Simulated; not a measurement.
**Li₂O: field gradients at two levels of theory**

Cell: a Materials Project structure (computed, not necessarily an observed phase).

```cif
data_Li2O
_symmetry_space_group_name_H-M 'Pnma'
_symmetry_Int_Tables_number 62
_cell_length_a 5.0446
_cell_length_b 3.0809
_cell_length_c 5.8165
_cell_angle_alpha 90.000
_cell_angle_beta 90.000
_cell_angle_gamma 90.000
loop_
_atom_site_label
_atom_site_type_symbol
_atom_site_symmetry_multiplicity
_atom_site_Wyckoff_symbol
_atom_site_fract_x
_atom_site_fract_y
_atom_site_fract_z
Li1 Li 4 c 0.0115 0.2500 0.1593
Li2 Li 4 c 0.1411 0.2500 0.5798
O O 4 c 0.2465 0.7500 0.3996
```

One atom of each set is listed.

First run. Method: Kohn–Sham DFT, PBE, plane waves and PAW, scalar-relativistic, 420 eV cutoff, Γ-centred 4×7×4 k-points, Fermi–Dirac smearing 0.02 eV.

```
site  V_zz (10²¹ V/m²)     η
 Li1              0.13  0.49
 Li2            -0.094  0.07
   O              0.40  0.52
```

Second run. The same atoms and settings, except that the functional is r2SCAN and the cutoff is 500 eV.

Task: What does the second run give?

Result: 

| site | V_zz | η | change of V_zz |
| --- | --- | --- | --- |
| Li1 | 0.14 | 0.46 | +0.01 |
| Li2 | -0.10 | 0.04 | -0.01 |
| O | 0.43 | 0.56 | +0.03 |

No V_zz moves by more than 0.03.

With these PAW files V_zz is typically within 2 to 3 % of all-electron values, but misses above 10 % occur on Li.

Of two timed runs behind this (inputs of 12 atoms), the shorter needed 7.3 s of wall time and the longer 17 s, on one thread of Arm Neoverse V2. Launch command: `dft run input.yaml --threads 1 --pin off --max-ram 2560MiB --backend cpu --events-out ev --progress --plain --runs-dir out`. The hosts were shared with other jobs. The program was a development build.
